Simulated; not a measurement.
Ba₂YCu₃O₇ single point

The input, for the program (plane waves, PAW):

```yaml
crystal:
  lattice:
    - [3.84085481, 0.0, 0.0]
    - [0.0, 3.90569676, 0.0]
    - [0.0, 0.0, 11.73759842]
  atoms:
    - { symbol: Ba, position: [0.5, 0.5, 0.1841], spin: 0.0 }
    - { symbol: Ba, position: [0.5, 0.5, 0.8159], spin: 0.0 }
    - { symbol: "Y", position: [0.5, 0.5, 0.5], spin: 0.0 }
    - { symbol: Cu, position: [0.0, 0.0, 0.0], spin: 1.0 }
    - { symbol: Cu, position: [0.0, 0.0, 0.3549], spin: 1.0 }
    - { symbol: Cu, position: [0.0, 0.0, 0.6451], spin: -1.0 }
    - { symbol: O, position: [0.0, 0.0, 0.1581], spin: 0.0 }
    - { symbol: O, position: [0.0, 0.0, 0.8419], spin: 0.0 }
    - { symbol: O, position: [0.5, 0.0, 0.3779], spin: 0.0 }
    - { symbol: O, position: [0.5, 0.0, 0.6221], spin: 0.0 }
    - { symbol: O, position: [0.0, 0.5, 0.3777], spin: 0.0 }
    - { symbol: O, position: [0.0, 0.5, 0.6223], spin: 0.0 }
    - { symbol: O, position: [0.0, 0.5, 0.0], spin: 0.0 }
kpoints:
  mp_grid: { grid: [5, 5, 2], shift: [0, 0, 0] }
  band_path:
    path:
      - [0.0, 0.0, 0.0]
      - [0.5, 0.0, 0.0]
      - [0.5, 0.5, 0.0]
      - [0.0, 0.5, 0.0]
      - [0.0, 0.0, 0.0]
      - [0.0, 0.0, 0.5]
      - [0.5, 0.0, 0.5]
      - [0.5, 0.5, 0.5]
      - [0.0, 0.5, 0.5]
      - [0.0, 0.0, 0.5]
      - [0.5, 0.0, 0.0]
    npoints: 6
magnetization:
  spin_polarized: true
scf:
  occupations: { method: methfessel_paxton, width: 0.0671 }
  lower_state_search: "off"
  max_iter: 200
hamiltonian:
  pseudopotentials: { kind: paw }
  xc: r2scan
  hubbard:
    projectors: all-electron-ortho-atomic
    sites: [{ species: Cu, l: d, u_eff: 2.0 }]
basis:
  ecutwfc: 500
  fft_grid_basis: typed
output:
  forces: true
  stress: true
  eigenvalues: true
  bader: true
  populations: true
  elf: true
  write_potential: true
  volumetric_format: npy
  dos:
    e_range: [-12, 8]
    de: 0.05
    projected: { site_lists: { Ba: [Ba], Cu: [Cu], O: [O], "Y": ["Y"] } }
checkpoint:
  read: saved_state
```

The run starts from an earlier solution of this cell. Magnetic state (reached from a saved solution, and it need not be the lowest): Cu5 up, Cu6 down.

Excerpt of what it printed:

```
SCF iter   1: F=—  Δρ=1.31e-2  dr2=1.74e0  dr2_τ=8.56e-3  dr2_m=5.79e-2  M=0.328 μB ∫|m|=1.603 μB
SCF iter   2: F=—  S|Δr|=    0.00e0  Δρ=1.24e-2  dr2=1.92e-1  dr2_τ=1.17e-2  dr2_m=1.16e-1  M=0.246 μB ∫|m|=1.641 μB  κ⁻¹=1.0e0(r=1)
SCF iter   3: F=—  S|Δr|=    0.00e0  Δρ=9.30e-3  dr2=1.99e-1  dr2_τ=5.49e-3  dr2_m=7.77e-2  M=0.293 μB ∫|m|=1.776 μB  defer=295  κ⁻¹=3.4e-2(r=2)
SCF iter   4: F=—  S|Δr|=    0.00e0  Δρ=8.47e-3  dr2=6.73e-2  dr2_τ=2.92e-3  dr2_m=8.36e-2  M=0.170 μB ∫|m|=1.837 μB  defer=295  κ⁻¹=6.4e-3(r=3)
SCF iter   5: F=—  S|Δr|=    0.00e0  Δρ=6.56e-3  dr2=5.82e-2  dr2_τ=7.26e-4  dr2_m=5.49e-2  M=0.140 μB ∫|m|=1.837 μB  defer=295  κ⁻¹=2.1e-3(r=4)
SCF iter   6: F=—  S|Δr|=    0.00e0  Δρ=5.31e-3  dr2=4.09e-2  dr2_τ=4.00e-4  dr2_m=3.87e-2  M=0.141 μB ∫|m|=1.845 μB  defer=299  κ⁻¹=3.8e-4(r=5)
SCF iter   7: F=—  S|Δr|=    0.00e0  Δρ=4.67e-3  dr2=3.21e-2  dr2_τ=4.95e-4  dr2_m=2.64e-2  M=0.135 μB ∫|m|=1.845 μB  defer=300  κ⁻¹=1.5e-4(r=6)
SCF iter   8: F=—  S|Δr|=    0.00e0  Δρ=3.69e-3  dr2=1.33e-2  dr2_τ=5.71e-4  dr2_m=1.63e-2  M=0.149 μB ∫|m|=1.852 μB  defer=303  κ⁻¹=1.4e-5(r=7)
SCF iter   9: F=—  S|Δr|=    0.00e0  Δρ=3.75e-3  dr2=1.20e-2  dr2_τ=3.98e-4  dr2_m=1.39e-2  M=0.134 μB ∫|m|=1.848 μB  defer=303
SCF iter  10: F=—  S|Δr|=    0.00e0  Δρ=9.38e-4  dr2=7.17e-3  dr2_τ=1.50e-4  dr2_m=1.45e-4  M=0.147 μB ∫|m|=1.858 μB  defer=303  κ⁻¹=1.0e0(r=1)
…
SCF iter  28: F=—  S|Δr|=    0.00e0  Δρ=1.82e-5  dr2=1.55e-6  dr2_τ=8.74e-9  dr2_m=1.66e-7  M=0.128 μB ∫|m|=1.838 μB  defer=322  κ⁻¹=3.1e-4(r=8)
SCF iter  29: F=—  S|Δr|=    0.00e0  Δρ=1.88e-5  dr2=1.62e-6  dr2_τ=8.29e-9  dr2_m=1.59e-7  M=0.128 μB ∫|m|=1.838 μB  defer=322  κ⁻¹=4.9e-5(r=8)
SCF iter  30: F=—  S|Δr|=    0.00e0  Δρ=2.05e-5  dr2=1.73e-6  dr2_τ=1.94e-8  dr2_m=3.14e-7  M=0.126 μB ∫|m|=1.838 μB  defer=322  κ⁻¹=2.6e-5(r=8)
SCF iter  31: F=—  S|Δr|=    0.00e0  Δρ=1.36e-5  dr2=8.87e-7  dr2_τ=1.22e-8  dr2_m=1.03e-7  M=0.126 μB ∫|m|=1.838 μB  defer=322  κ⁻¹=8.0e-5(r=8)
SCF iter  32: F=—  S|Δr|=    0.00e0  Δρ=1.11e-5  dr2=3.71e-7  dr2_τ=9.83e-9  dr2_m=2.89e-8  M=0.126 μB ∫|m|=1.838 μB  defer=322  κ⁻¹=9.7e-5(r=8)
SCF iter  33: F=—  S|Δr|=    0.00e0  Δρ=5.87e-6  dr2=1.46e-7  dr2_τ=1.25e-9  dr2_m=2.35e-8  M=0.125 μB ∫|m|=1.838 μB  defer=322  κ⁻¹=5.8e-4(r=8)
SCF iter  34: F=—  S|Δr|=    0.00e0  Δρ=4.45e-6  dr2=4.30e-8  dr2_τ=4.91e-10  dr2_m=1.10e-8  M=0.125 μB ∫|m|=1.838 μB  κ⁻¹=5.0e-4(r=8)
SCF iter  35: F=—  S|Δr|=    0.00e0  Δρ=2.88e-6  dr2=1.48e-8  dr2_τ=1.06e-10  dr2_m=7.46e-9  M=0.125 μB ∫|m|=1.838 μB  κ⁻¹=2.7e-4(r=8)
SCF iter  36: F=—  S|Δr|=    0.00e0  Δρ=2.87e-6  dr2=1.26e-8  dr2_τ=1.30e-10  dr2_m=5.92e-9  M=0.124 μB ∫|m|=1.838 μB  κ⁻¹=3.1e-4(r=8)
SCF iter  37: F=-39669.4815 eV  S|Δr|=    0.00e0  Δρ=2.34e-6  dr2=1.11e-8  dr2_τ=2.02e-10  dr2_m=4.39e-9  M=0.124 μB ∫|m|=1.839 μB
Magnetization: 0.1242 μB (65.0621 up, 64.9379 down)
Absolute magnetization: 1.8259 μB (∫|ρ↑−ρ↓|, with the PAW one-centre terms)
Spin contamination: 0.8229 ħ² per cell (⟨S²⟩ above its minimum at these occupations)
Per-site moments (μB) at R_I (Å): [(-0.0006, 1.1368), (0.0022, 1.1368), (-3.682e-5, 0.9890), (-0.0009, 0.7655), (0.5822, 0.8000), (-0.5805, 0.8000), (0.0568, 0.7655), (0.0358, 0.7655), (0.1017, 0.8000), (-0.1015, 0.8000), (0.1029, 0.8131), (-0.1027, 0.8131), (0.0220, 0.8055)]
Free energy (F): -39669.4815 eV
Harris-Foulkes:  -39669.4815 eV  (|F-HF|=7.17e-8)
Internal energy: -39669.4808 eV  (E = F + TS)
E sigma→0 (E₀):  -39669.4813 eV
Entropy (-TS):   -0.0008 eV (-0.061 meV/atom)
Fermi energy:    9.9767 eV
Step filling:    the computed levels leave a gap of 0.0224 eV = 0.3 smearing widths at the electron count; against every level under it full and every level over it empty, smearing changes F+E_penalty+E_count by -0.278 meV and its σ→0 estimate by -0.080 meV
--- Per-component energies (eV) ---
  E_band       = -1592.4430
  E_kinetic    = 2765.0888
  E_local      = -20703.1369  (includes V_loc(G=0)·N_el)
  E_nonlocal   = 1667.2169
  E_hartree    = 9027.0631
  E_xc         = -1251.3527
  E_vxc        = -1634.3771  (∫ρ·V_xc dr)
  E_hubbard    = 1.2625  (on-site DFT+U / exact-exchange correction)
  E_vhub       = -25.3692  (the Hubbard potential's part of the band-sum identity)
  E_paw        = -19480.3114  (= ΣΔE_a)
  E_vpaw       = -1815.8383  (= ΣTr[D̂ρ^β])
  E_aug_tail   = 0.0076  (compensation charges beyond the density's cutoff)
  E_vtau       = 99.8465  (kinetic-family band-sum trace: ∫τ·v_τ [+ j·A + Jᵃ·Aᵃ] dr)
  E_ewald      = -11694.1786
  E_core_change = -1.1400  (= ΣΔE_core)
  E_smearing   = -0.0008  (= −TS)
--- Forces (eV/Å), atoms counted from 1 ---
  atom   1  Ba     0.0000     0.0000    -0.2027
  atom   2  Ba     0.0000     0.0000     0.2040
  atom   3  Y      0.0000     0.0000    -0.0005
  atom   4  Cu     0.0000     0.0000    -0.0053
  atom   5  Cu     0.0000     0.0000    -0.1321
  atom   6  Cu     0.0000     0.0000     0.1303
  atom   7  O      0.0000     0.0000    -0.0307
  atom   8  O      0.0000     0.0000     0.0365
  atom   9  O      0.0000     0.0000     0.2089
  atom  10  O      0.0000     0.0000    -0.2099
  atom  11  O      0.0000     0.0000     0.1860
  atom  12  O      0.0000     0.0000    -0.1861
  atom  13  O      0.0000     0.0000     0.0015
--- Stress (GPa, compression-positive) ---
       -2.2928       0.0000       0.0000
        0.0000      -2.5993       0.0000
        0.0000       0.0000      -1.9304
  P = ⅓ Tr σ = -2.2742 GPa (-22.742 kbar)
```

Origin: a database entry at a rescaled volume. Caveats: the k mesh is coarse if the cell is a metal.

Cost: the run behind this (13 atoms in its input) took 5.2 min of wall time on 2 threads (processor not recorded). The program was a development build.
